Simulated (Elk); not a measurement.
**Where the states of Cu lie**

```yaml
crystal:
  lattice:
    - [2.53410, 0.00000, 0.00000]
    - [-1.26705, 2.19459, 0.00000]
    - [0.00000, 0.00000, 4.11257]
  atoms:
    - { symbol: Cu, position: [0.33333, 0.66667, 0.25000] }
    - { symbol: Cu, position: [0.66667, 0.33333, 0.75000] }
```

The cell is the one relaxed in the Materials Project (mp-989782), not relaxed further here; entries there can be hypothetical.

All numbers below come from DFT, PBE, all-electron APW+lo, Dirac cores, scalar-relativistic bands (Elk 11.2.3 with local patches).

The runs use a Γ-centred 13×13×7 k mesh, Fermi–Dirac smearing of 0.0544 eV, R·Kmax = 8 on the mean sphere radius, lmax = 10, no spin polarisation; no run of a second program bears this one out, and levels, gaps and moments can depend on Elk's basis and start.

(1) Which of the resolved shells contributes most within 0.3 eV of the Fermi level?

(2) Where is the centre of the filled Cu d states between -15 eV and the top of the filled states?

(3) Tabulate the density of states.

Answers

(1) Cu d, with 50 % of all states there; Cu p follows with 18 %.

(2) -2.86 eV from the Fermi level.

(3) States per eV and cell, averaged over 0.6 eV, from -9.6 to 5.9 eV, with energies (bin centres) from the Fermi level; empty bins are left out. The partial columns, the largest 4 alone, are parts inside the muffin-tin spheres by angular momentum, or the part between the spheres (interstitial), summed over atoms of an element.
```
E (eV)  total  Cu d  interstitial  Cu p  Cu s
  -9.4   0.06  0.00          0.03  0.00  0.03
  -8.8   0.13  0.00          0.06  0.01  0.06
  -8.2   0.19  0.00          0.09  0.01  0.09
  -7.6   0.25  0.01          0.12  0.02  0.11
  -7.1   0.29  0.02          0.13  0.03  0.11
  -6.5   0.40  0.05          0.17  0.04  0.13
  -5.9   0.58  0.14          0.22  0.06  0.16
  -5.3   1.29  0.62          0.36  0.08  0.22
  -4.8   2.66  1.84          0.52  0.11  0.20
  -4.2   4.00  3.24          0.55  0.14  0.06
  -3.6   4.79  4.08          0.51  0.16  0.03
  -3.0   7.28  6.56          0.51  0.16  0.03
  -2.4   5.57  5.16          0.28  0.10  0.02
  -1.9   7.11  6.90          0.14  0.04  0.02
  -1.3   2.18  2.01          0.09  0.05  0.04
  -0.7   0.73  0.48          0.12  0.09  0.05
  -0.1   0.68  0.36          0.15  0.12  0.05
   0.5   0.58  0.26          0.15  0.12  0.05
   1.0   0.52  0.20          0.15  0.12  0.04
   1.6   0.51  0.18          0.16  0.13  0.04
   2.2   0.52  0.17          0.17  0.14  0.05
   2.8   0.45  0.13          0.15  0.12  0.04
   3.3   0.33  0.09          0.11  0.10  0.03
   3.9   0.27  0.07          0.09  0.08  0.02
   4.5   0.19  0.05          0.06  0.04  0.03
   5.1   0.28  0.08          0.09  0.04  0.07
   5.7   0.68  0.18          0.22  0.11  0.16
```

Time and hardware: the Elk run behind this (2 atoms in its input) took 68 s of wall time on one thread (processor not recorded).
